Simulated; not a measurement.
Clean, relaxed (110) surface of Sn, space group I4/mmm (No. 139) (top face towards +c; held atoms: 1, 2, 3, 4):

```
Sn
1.0
     6.83630    0.00000    0.00000
     0.63077    6.80714    0.00000
     0.00000    0.00000   20.60559
Sn
12
Cartesian
  2.1822 5.1054 8.0000
  1.8668 1.7018 8.0000
  5.6003 5.1054 8.0000
  5.2849 1.7018 8.0000
  3.7335 3.4036 10.1362
  3.4182 0.0000 10.1362
  0.3154 3.4036 10.1362
  0.0000 0.0000 10.1362
  5.2849 1.7018 12.2710
  5.6003 5.1054 12.2710
  1.8668 1.7018 12.2710
  2.1822 5.1054 12.2710
```

Method: DFT PBE+D3(BJ), scalar-relativistic, plane waves, PAW. Plane waves to 420 eV, a k mesh through Γ of 3×3×1 on the computed 23-atom cell and Gaussian smearing (0.10 eV); no spin polarisation. The cell repeats along c with a dipole correction in the vacuum.

cyclopentadiene is put on the top face, one molecule per 46.5 Å², and relaxed from 3 starts; the cell is lengthened along c to keep the vacuum. E_ads is per molecule, from the clean relaxed slab and the free relaxed molecule; negative means bound; no zero-point or thermal terms, forces under 0.04 eV/Å, and the free molecule is spin-polarised where open-shell. Heights count from the highest slab atom. Δp counts per cell along +c.

```csv
start,E_ads (eV),molecule,lowest atom's height (Å),shortest contact,Δφ top (eV),Δp (e·Å)
"random tilt, lowest atom H over a hollow Sn-Sn-Sn site",-0.78,whole,2.54,H–Sn 3.11 Å,-0.30,+0.089
"upright, lowest atom H over a top Sn site",-0.79,whole,2.30,H–Sn 3.33 Å,-0.39,+0.105
"upright, lowest atom H over a hollow Sn-Sn-Sn site",-0.81,whole,2.61,H–Sn 3.25 Å,-0.37,+0.101
```

Each end is the local minimum that its start leads to.

An atom lies near a switch of its D3 coefficient C6 between reference coordination numbers, so the dispersion energy changes steeply there and can make or shift the minimum.

The reference crystal is a form of Sn, which isn't its usual structure.

Wall-clock times, where recorded: PBE+D3(BJ) cell relaxation, 2.8 s; PBE+D3(BJ) single point (3 runs, 11 to 23 atoms), 2.8 to 9.8 s each; PBE+D3(BJ) relaxation (4 runs, 12 to 23 atoms), 30 s to 11 min each. They ran on 4 threads of AMD EPYC 9R14 (Zen 4) or AMD EPYC 9R45 (Zen 5). Launch command of the longest: `dft run input.yaml --threads 4 --pin off --max-ram 10240MiB --backend cpu --events-out ev --progress --plain --runs-dir out`. The times give a sense of scale, and aren't a controlled comparison. The hosts were shared, and the program was a development build.
